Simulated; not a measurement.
## ZnAg under pressure: fit and missing row

ZnAg, Pm-3m, a = 3.182 Å. The structure is a Materials Project entry; whether it is the stable form wasn't checked. The program: PBE, PAW, 420 eV, Γ-centred 14×14×14 mesh on 2 atoms, Gaussian smearing 0.10 eV; no spin polarisation. Cell and atoms are relaxed at each pressure, and no other structure is tried, so the rows at high pressure may lie past a change of phase.

```tsv
V (Å³/atom)	P (GPa)
?	90.00
12.374	49.96
13.598	24.98
14.598	11.99
15.504	3.96
15.954	0.93
16.111	0.00
16.297	-1.03
```

Q: Take V0 = 16.111 Å³/atom, fit the third-order Birch–Murnaghan form to the other rows, and predict the missing volume.

A: With the Eulerian strain f = ½[(V0/V)^(2/3) − 1] and y = P/[3f(1 + 2f)^(5/2)], the form is the line y = B0 + 1.5 B0 (B0′ − 4) f. Rows (f, y): 0.09618, 111.5; 0.05985, 104.9; 0.03398, 99.8; 0.01297, 95.5; 0.00327, 93.3; -0.00381, 91.9. Means f = 0.03374, y = 99.483; Σ(Δf)² = 0.007350, ΣΔfΔy = 1.448; the slope is their ratio. y = 92.84 + 197.0 f GPa, so B0 = 92.8 GPa and B0′ = 4 + 2 × (197.0)/(3 × 92.84) = 5.41. P = 90.00 GPa is met at f = 0.13681 (y = 119.79), so V = V0 (1 + 2f)^(−3/2) = 11.209 Å³/atom. The run gave 11.188 Å³/atom, so the fit is 0.021 Å³/atom too high, 0.41 % of the span of the series, against an rms of 0.003 Å³/atom on the fitted rows. The row lies outside the fitted range. The points of y bend away from a line: a fourth-order term fitted to them gives P = 89.69 GPa at this row's volume (the line 90.92, the run 90.00).

Cost: 8 of the runs behind this (inputs of 2 atoms) took 10 to 35 s of wall time each (median 17 s), on one thread (processor not recorded). For example: PBE cell relaxation, 35 s. The program was a development build.
